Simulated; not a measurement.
A crystal relaxed with r2SCAN has space group Fd-3m:1 (No. 227) and a = 10.492 Å.

```tsv
atom	site	x	y	z
Sc	16d	0.1250	0.8750	0.3750
Zn	8a	0.2500	0.2500	0.2500
Xx	32e	0.3795	0.1205	0.1205
```

With r2SCAN the gap is 0.93 eV and direct, at Γ. With HSE06 the gap is 1.57 eV and direct, at Γ. Meshes: r2SCAN 4×4×4, HSE06 4×4×4. r2SCAN's ε∞ is 6.8 in all directions.

Question: Which element is Xx?
A. Te
B. S
C. Se
D. O

Answer: B. Xx is S: Sc2ZnS4 (Fd-3m) from a database structure. Around Sc lie 6 S at 2.58 Å; around Zn lie 4 S at 2.35 Å; around S lie 1 Zn at 2.35 Å and 3 Sc at 2.58 Å.

Calculated for a static, non-magnetic cell.

For a response run the program warns that the ground state's bands aren't all converged, so ε∞ carries an extra error.

Cost: 7 timed runs behind this (inputs of 14 atoms) took 18 s to 3.4 min of wall time each (median 31 s), on one NVIDIA H100 GPU, with 2 threads of AMD EPYC 7R13 (Zen 3). The hosts were shared with other jobs. The program was a development build.
